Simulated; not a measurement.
The cell is an 8-atom cell of InS started from a crystallographic database; cell and atoms were relaxed with r2SCAN. The symmetry is Pnnm (No. 58, orthorhombic); conventional cell a = 4.698 Å, b = 10.671 Å, c = 3.964 Å, 24.84 Å³ an atom. In has 3 S at 2.53–2.56 Å and 1 In at 2.80 Å; S has 3 In at 2.53–2.56 Å.

```cif
data_structure
_symmetry_space_group_name_H-M 'Pnnm'
_symmetry_Int_Tables_number 58
_cell_length_a 4.6977
_cell_length_b 10.6715
_cell_length_c 3.9644
_cell_angle_alpha 90.000
_cell_angle_beta 90.000
_cell_angle_gamma 90.000
_cell_volume 198.74
loop_
_atom_site_label
_atom_site_type_symbol
_atom_site_symmetry_multiplicity
_atom_site_Wyckoff_symbol
_atom_site_fract_x
_atom_site_fract_y
_atom_site_fract_z
_atom_site_occupancy
In1 In 4 g 0.12363 0.11937 0.00000 1
S1 S 4 g 0.95804 0.34449 0.00000 1
```

The questions ask for values computed with an electronic-structure code on this geometry. No spin polarisation and no zero-point or thermal motion.

Problem. Is there a gap with LDA, and of what kind?

Solution. With LDA the valence top lies at Γ–X (0.69 of the way from Γ) and the conduction bottom at Y–Γ (0.45 of the way from Y), 1.25 eV higher; the smallest vertical gap, at Γ–X (0.69 of the way from Γ), is 1.58 eV.

Problem. Estimate the gap with r2SCAN on 6×4×6.

Solution. r2SCAN gives an indirect gap of 1.78 eV, from Γ–X (0.69 of the way from Γ) to Y–Γ (0.45 of the way from Y); the least direct gap is 2.11 eV at Y–Γ (0.50 of the way from Y). The gap differs by +0.53 eV from LDA's.

Problem. Estimate the gap with r2SCAN0 on 4×2×4.

Solution. With r2SCAN0 the valence top lies at Γ–X (0.69 of the way from Γ) and the conduction bottom at Y–Γ (0.45 of the way from Y), 3.05 eV higher; the smallest vertical gap, at Y–Γ (0.50 of the way from Y), is 3.39 eV. The gap differs by +1.80 eV from LDA's.

Problem. Roughly how does the cost of the DDH-PBE0 run (4×2×4) compare with r2SCAN's (6×4×6)?

Solution. About 13 times as much (10 core-minutes against 40 core-seconds, on 4 threads of Intel(R) Xeon(R) Platinum 8488C (Sapphire Rapids), with other jobs on the host).

Problem. How strongly does the crystal screen a field with clamped ions (r2SCAN)?

Solution. ε∞: 6.84, 9.48 and 7.21 along x, y and z. Born charges, averaged over directions: In +2.57, S -2.57 e.

Spin-orbit coupling is left out, which matters wherever the heavy atoms make up the band edges.

Where an edge lies off the special points, it is a point of the mesh or the k point where a search put PBE's edge or least direct gap, reused for the other functionals, whose own edges may lie a little apart.

The meshes of the hybrids are coarse, so their gaps aren't converged to the digits shown.

PBE's own run along the path (1.42 eV) came before the search for the edges and missed one, so it isn't listed.
